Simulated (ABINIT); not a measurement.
The system is CuO.

```
Cu O
1.0
     2.34465   -1.71340    0.00000
     2.34465    1.71340    0.00000
    -0.86055    0.00000    5.05944
Cu O
2 2
Direct
  0.00320 0.49680 0.00000
  0.49680 0.00320 0.50000
  0.57140 0.40560 0.25370
  0.40560 0.57140 0.75370
```

* Program: ABINIT 10.8.3 (patched build)
* Task: single point
* Functional: PBE
* Potentials or basis: JTH PAW PBE v2.0
* Cutoff: 707 eV
* k mesh: 10 × 10 × 5
* Occupations: fermi-dirac, width 0.05 eV
* Spin: no spin polarisation

On this cell: pressure 5.5 GPa; largest force 0.773 eV/Å; band gap on the k mesh none (metal or under the smearing width).

The same run follows on a disturbed copy (atoms moved at random, drawn with an rms of 0.05 Å):

```xyz
4
Lattice="2.3446 -1.7134 0.0000 2.3446 1.7134 0.0000 -0.8605 0.0000 5.0594" Properties=species:S:1:pos:R:3 pbc="T T T"
Cu    1.1664    0.8079   -0.0241
Cu    0.7738   -0.8528    2.5159
O     2.0676   -0.2642    1.3205
O     1.6698    0.2901    3.8358
```

Q: What does the disturbed cell give?

A: The energy (extrapolated to zero smearing) moves by +16.4 meV/atom; pressure 6.6 GPa; largest force 1.304 eV/Å; band gap on the k mesh none (metal or under the smearing width).

Forces in eV/Å, atoms in the order of the input:
```
Cu  -0.710  0.488  0.692
Cu  -0.904 -0.301  0.815
O    0.921  0.251 -0.888
O    0.694 -0.439 -0.619
```

Stress tensor (GPa, compression positive):
```
 6.92  0.33 -2.86
 0.33  6.73 -0.60
-2.86 -0.60  6.08
```

Caveats: the run has no spin polarisation; semilocal functionals often make such compounds metallic where correlation or magnetic order opens a gap, which also shifts bond lengths.

Time and hardware: of two timed runs behind this (PBE single point; inputs of 4 atoms), the shorter needed 84 s of wall time and the longer 2.6 min, on 4 MPI ranks of Arm Neoverse V2. Launch command: `mpirun --bind-to none -np 4 abinit run.abi > log 2>&1`. The hosts were shared, so the times are rough.
